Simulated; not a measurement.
# ScPIr: a trial structure relaxed

Where does ScPIr go from the start given, structure listed in a database for this formula (P-62m, No. 189)?

Computed with an electronic-structure code (DFT PBE, scalar-relativistic, plane waves, PAW, unless a step's input says otherwise).

### Step 1. The system as given

Symmetry: P-62m, No. 189, hexagonal system. Conventional cell: a = 6.346 Å, b = 6.346 Å, c = 3.914 Å, α = 90.00°, β = 90.00°, γ = 120.00°. Sc (site symmetry m2m) is surrounded by 5 P at 2.66 to 2.73 Å and 6 Ir at 2.87 to 3.03 Å. Around P (site symmetry -6) lie 3 Ir at 2.42 Å and 6 Sc at 2.73 Å. P (site symmetry -62m) has 6 Ir at 2.52 Å and 3 Sc at 2.66 Å in its first shell of neighbours. Ir (site symmetry m2m) is surrounded by 4 P at 2.42 to 2.52 Å and 2 Ir at 2.74 Å.

Structure file:

```cif
data_structure
_symmetry_space_group_name_H-M 'P 1'
_symmetry_Int_Tables_number 1
_cell_length_a 6.3463
_cell_length_b 6.3463
_cell_length_c 3.9141
_cell_angle_alpha 90.000
_cell_angle_beta 90.000
_cell_angle_gamma 120.000
_cell_volume 136.53
loop_
_atom_site_label
_atom_site_type_symbol
_atom_site_fract_x
_atom_site_fract_y
_atom_site_fract_z
_atom_site_occupancy
Sc1 Sc 0.00000 0.41947 0.50000 1
Sc2 Sc 0.58053 0.58053 0.50000 1
Sc3 Sc 0.41947 0.00000 0.50000 1
P1 P 0.66667 0.33333 0.00000 1
P2 P 0.33333 0.66667 0.00000 1
P3 P 0.00000 0.00000 0.50000 1
Ir1 Ir 0.00000 0.75034 0.00000 1
Ir2 Ir 0.24966 0.24966 0.00000 1
Ir3 Ir 0.75034 0.00000 0.00000 1
```

### Step 2. A first look at the start

Contents of input.yaml:

```yaml
crystal:
  lattice:
    - [6.3463454455, 0.0, 0.0]
    - [-3.1731727227, 5.496096377, 0.0]
    - [0.0, 0.0, 3.91412633]
  atoms:
    - { symbol: Sc, position: [0.0, 0.41946679, 0.5] }
    - { symbol: Sc, position: [0.58053321, 0.58053321, 0.5] }
    - { symbol: Sc, position: [0.41946679, 0.0, 0.5] }
    - { symbol: P, position: [0.66666667, 0.33333333, 0.0] }
    - { symbol: P, position: [0.33333333, 0.66666667, 0.0] }
    - { symbol: P, position: [0.0, 0.0, 0.5] }
    - { symbol: Ir, position: [0.0, 0.75034332, 0.0] }
    - { symbol: Ir, position: [0.24965668, 0.24965668, 0.0] }
    - { symbol: Ir, position: [0.75034332, 0.0, 0.0] }
basis:
  ecutwfc: 420
kpoints:
  mp_grid: { grid: [3, 3, 6] }
hamiltonian:
  xc: pbe
scf:
  occupations: { method: gaussian, width: 0.1 }
  lower_state_search: "off"
output:
  forces: true
  stress: true
  eigenvalues: true
```

On the command line:

```console
> dft run input.yaml --threads 1 --pin off --max-ram 2560MiB --backend cpu --events-out ev --progress --plain --runs-dir out
```

Log, cut to the lines that bear on the results:

```text
[...]
SCF converged after 8 iterations
Free energy (F): -44491.179813 eV
[...]
E sigma→0 (E₀):  -44491.167743 eV
Entropy (-TS):   -0.024140 eV (-2.682 meV/atom)
Fermi energy:    17.095814 eV
[...]
--- Forces (eV/Å), atoms counted from 1 ---
  atom   1  Sc     0.03621772    -0.06273094     0.00000000
  atom   2  Sc     0.03621772     0.06273094     0.00000000
  atom   3  Sc    -0.07243545     0.00000000     0.00000000
  atom   4  P      0.00000000    -0.00000000     0.00000000
  atom   5  P      0.00000000     0.00000000     0.00000000
  atom   6  P     -0.00000000     0.00000000     0.00000000
  atom   7  Ir     0.00006450    -0.00011172     0.00000000
  atom   8  Ir     0.00006450     0.00011172     0.00000000
[...]
--- Stress (GPa, compression-positive) ---
        1.994868       0.000000       0.000000
        0.000000       1.994868       0.000000
        0.000000       0.000000       0.835677
  P = ⅓ Tr σ = 1.6085 GPa (16.085 kbar)
--- Band table (eV; the first three rows and the last of 12) ---
[...]
```

Wall time 10 s (1 thread of Arm Neoverse V2, shared host); peak memory 0.39 GiB.

The probe gives pressure 1.6 GPa, largest force 0.07 eV/Å, gap on this mesh none (metal). By this gap the next run takes a mesh of 6×6×10.

(Part 1 of 3 ends here.)
